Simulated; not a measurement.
# What is wrong with this input? (Co$_{3}$Sn$_{2}$)

Someone meant to compute Co$_{3}$Sn$_{2}$ with PBEsol, plane waves and PAW and wrote this input.

```yaml
crystal:
  lattice:
    - [4.2229921449, 0.0, 0.0]
    - [-2.1114960725, 3.6572184775, 0.0]
    - [0.0, 0.0, 5.066854]
  atoms:
    - { symbol: Co, position: [0.0, 0.0, 0.746357], spin: 1.25 }
    - { symbol: Co, position: [0.0, 0.0, 0.253643], spin: 1.25 }
    - { symbol: Co, position: [0.6666666667, 0.3333333333, 0.0], spin: 0.55 }
    - { symbol: Sn, position: [0.6666666667, 0.3333333333, 0.5] }
    - { symbol: Sn, position: [0.3333333333, 0.6666666667, 0.0] }
basis:
  ecutwfc: 130
kpoints:
  mp_grid: { grid: [12, 12, 8] }
hamiltonian:
  xc: pbesol
scf:
  occupations: { method: gaussian, width: 0.1 }
  max_iter: 95
output:
  forces: true
  stress: true
  eigenvalues: true
  populations: true
magnetization:
  spin_polarized: true
```

Command:

```bash
dft run input.yaml --threads 1 --pin off --max-ram 2560MiB --backend cpu --events-out ev --progress --plain --runs-dir out
```

Output, shortened (HF is the Harris–Foulkes energy, dr2 the density residual in eV):

```text
Space group: P-6m2 (ITA 187), of the structure as read, at distance tolerance 4.3e-5 Å
k-points: 95 of 1152 (time reversal used)
PAW frozen core: Co, regenerated for the run's functional, and the local potential with it (the file was generated under x = pbe(κ = 0.804, μ = 0.2195), c = pbe(β = 0.0667))
PAW frozen core: Sn, regenerated for the run's functional, and the local potential with it (the file was generated under x = pbe(κ = 0.804, μ = 0.2195), c = pbe(β = 0.0667))
Initial density: superposition of atomic densities
Starting moments: Σ|m| = 3.05 μB on 3 of 5 sites
SCF iter   1: HF=-26700.262900 eV  Δρ=7.17e-1 (↑7.17e-1 ↓5.68e-1) dr2=6.09e2  dr2_m=5.20e0  M=0.388 μB ∫|m|=0.537 μB
spin=Collinear: Kerker preconditioning applied to the charge; magnetization (m = ρ↑ − ρ↓) channel mixes plain (no charge-response kernel on spin).
SCF iter   2: HF=-26468.412089 eV  Δρ=4.16e-1 (↑4.16e-1 ↓3.16e-1) dr2=1.90e2  dr2_m=2.61e0  M=0.463 μB ∫|m|=0.510 μB
SCF iter   3: HF=-26368.913244 eV  Δρ=9.48e-2 (↑6.29e-2 ↓9.48e-2) dr2=1.96e1  dr2_m=4.30e-1  M=0.100 μB ∫|m|=0.103 μB
SCF iter   4: HF=-26393.943356 eV  Δρ=4.44e-2 (↑4.44e-2 ↓4.23e-2) dr2=8.78e0  dr2_m=1.35e-2  M=-0.023 μB ∫|m|=0.024 μB
   ...
SCF iter  13: HF=-26391.961856 eV  Δρ=2.09e-5 (↑2.09e-5 ↓1.99e-5) dr2=1.31e-6  dr2_m=1.33e-9  M=-0.000 μB ∫|m|=0.000 μB
SCF iter  14: HF=-26391.961856 eV  Δρ=4.66e-6 (↑4.41e-6 ↓4.66e-6) dr2=5.80e-8  dr2_m=3.65e-11  M=-0.000 μB ∫|m|=0.000 μB
SCF iter  15: F=-26391.961856 eV  HF=-26391.961856 eV  Δρ=1.21e-6 (↑1.13e-6 ↓1.21e-6) dr2=4.04e-9  dr2_m=2.16e-12  M=-0.000 μB ∫|m|=0.000 μB
SCF 1 converged in 15 iterations: F = -26391.961856 eV  dr2 = 4.04e-9
WARN: the starting moments were not kept: the SCF closed with an absolute magnetisation of 9.5e-7 μB, where they sum to 3.05 μB in size (3 sites). That is at most 0.1 of that sum. Measured as dr2_m measures the in/out step, that magnetisation stands 1.9e-13 eV from none, at or under the dr2_threshold of 1.0e-7 eV: it is no larger than a step whose dr2_m would equal this threshold. The system may hold no moment …
SCF converged after 15 iterations
Magnetization: -0.0000 μB (39.5000 up, 39.5000 down)
Absolute magnetization: 0.0000 μB (∫|ρ↑−ρ↓|, with the PAW one-centre terms)
Per-site moments (μB) at R_I (Å): [(7.2176e-8, 1.0298), (7.2176e-8, 1.0298), (-2.8640e-7, 1.0057), (-4.3153e-8, 1.0450386375), (-4.9466e-8, 1.0057)]
Free energy (F): -26391.961856 eV
E sigma→0 (E₀):  -26391.952751 eV
Entropy (-TS):   -0.018209 eV (-3.642 meV/atom)
Fermi energy:    14.679279 eV
--- Forces (eV/Å), atoms counted from 1 ---
  atom   1  Co    -0.00000000    -0.00000000     1.58880403
  atom   2  Co     0.00000000    -0.00000000    -1.58880403
  atom   3  Co     0.00000000     0.00000000    -0.00000000
  atom   4  Sn    -0.00000000     0.00000000    -0.00000000
  atom   5  Sn    -0.00000000    -0.00000000     0.00000000
--- Stress (GPa, compression-positive) ---
      -15.862536      -0.000000      -0.000000
       -0.000000     -15.862536       0.000000
       -0.000000       0.000000      -0.857842
  P = ⅓ Tr σ = -10.8610 GPa (-108.610 kbar)
```

Question: Which fault does the input hold?
A. A cutoff far under the potentials' need
B. Spin-orbit coupling without non-collinear spin
C. An unconverged density accepted at the iteration limit
D. Cartesian positions typed as fractional ones
E. Too few SCF iterations allowed

Answer: A. The plane waves can't represent the pseudo-wavefunctions. The cure is the recommended cutoff.

Fix (which also takes the iteration limit and starting moments of the reference run):

```diff
 crystal:
   atoms:
-    - { symbol: Co, position: [0.0, 0.0, 0.746357], spin: 1.25 }
-    - { symbol: Co, position: [0.0, 0.0, 0.253643], spin: 1.25 }
-    - { symbol: Co, position: [0.6666666667, 0.3333333333, 0.0], spin: 0.55 }
+    - { symbol: Co, position: [0.0, 0.0, 0.746357], spin: 1.28 }
+    - { symbol: Co, position: [0.0, 0.0, 0.253643], spin: 1.28 }
+    - { symbol: Co, position: [0.66666667, 0.33333333, 0.0], spin: 0.61 }
 basis:
-  ecutwfc: 130
+  ecutwfc: 420
 scf:
-  max_iter: 95
```

The mended run converges, with site moments (μB) Co +1.14 (×2), Co +0.50, a largest force of 0.002 eV/Å. The faulty run's energy lay 157 eV per atom higher. The faulty run also carried warnings: seeded moment not kept.

The mended run took 2.3 min on 1 thread of Intel(R) Xeon(R) Platinum 8259CL CPU @ 2.50GHz (Skylake/Cascade Lake) (shared host), peak memory 0.78 GiB.